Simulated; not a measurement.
H2W2O7: ²H nuclear quadrupole resonance

Cell: a Materials Project structure (computed, not necessarily an observed phase).

Space group Fdd2 (No. 43); a = 10.4209, b = 10.4284, c = 10.4263 Å.

```
site  Wyckoff  site symmetry       x       y       z
   H      16b              1  0.4431  0.5473  0.8263
   W      16b              1  0.3751  0.3754  0.4989
  O9      16b              1  0.5671  0.7500  0.6252
 O11       8a            ..2  0.7500  0.7500  0.8085
 O12       8a            ..2  0.2500  0.2500  0.4434
 O13      16b              1  0.2501  0.4325  0.6254
 O21       8a            ..2  0.5000  0.5000  0.8833
```

One atom of each set is listed; the run and its k-mesh use a cell of 22 atoms with edges of 7.37, 7.37, 7.37 Å.

Method: Kohn–Sham DFT, r2SCAN, plane waves and PAW, scalar-relativistic, 500 eV cutoff, Γ-centred 4×4×4 k-points, Fermi–Dirac smearing 0.02 eV.

²H: I = 1, Q = 2.858 mb (year-2017 value). Static lattice, zero field.

Question: Predict the zero-field ²H lines of each site.

Answer: For I = 1 the lines are ν± = (3/4)|C_Q|(1 ± η/3) and ν₀ = |C_Q|η/2.

```
site  atoms  V_zz (10²¹ V/m²)  C_Q (MHz)     η  line frequencies (MHz)
   H      4              4.12      0.284  0.13    0.0181, 0.204, 0.222
```

At H V_zz points along its bond to O (within 2°).

At this cell the r2SCAN pressure is -10 GPa, so with r2SCAN the cell would shrink if it were relaxed. The entry's cell may itself be off. The largest force is 0.7 eV/Å, so the atoms aren't at the calculated equilibrium and relaxing them would move these values. The lattice is static: at room temperature water may turn and average the couplings of its hydrogen.

Cost: the run behind this (22 atoms in its input) needed 2.3 min of wall time on one thread of Arm Neoverse V2. Launch command: `dft run input.yaml --threads 1 --pin off --max-ram 2560MiB --backend cpu --events-out ev --progress --plain --runs-dir out`. The host was shared, so the time is rough. The program was a development build.
